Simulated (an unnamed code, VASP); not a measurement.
# Two plane-wave programs on TaN

```
Ta N
1.0
     3.04800    0.00000    0.00000
    -1.52400    2.63965    0.00000
     0.00000    0.00000    4.91800
Ta N
2 2
Direct
  0.00000 0.00000 0.00000
  0.00000 0.00000 0.50000
  0.33333 0.66667 0.25000
  0.66667 0.33333 0.75000
```

Alike in both runs: task electric field gradients; functional PBE; k mesh 11 × 11 × 6; occupations fermi-dirac, width 0.01 eV; no spin polarisation.

```csv
,VASP,unnamed code
version,VASP 6.6.1,unnamed code
potentials or method,"VASP PAW PBE potentials, release 64 (Ta_pv, N)","PAW with the unnamed code's default frozen-core files, scalar-relativistic"
plane-wave cutoff (eV),520,420
valence electrons in the cell,32,36
```

```csv
,VASP,unnamed code,unnamed code less VASP
Vzz of the field gradient on the site that differs most (V/Å²),-165.7,-189.4,-23.65
```

The two sets of potentials don't hold the same shells in valence. The unnamed code warned: «gradients_without_spin_orbit».

 The runs have no spin-orbit coupling, so splittings on Ta are missing.
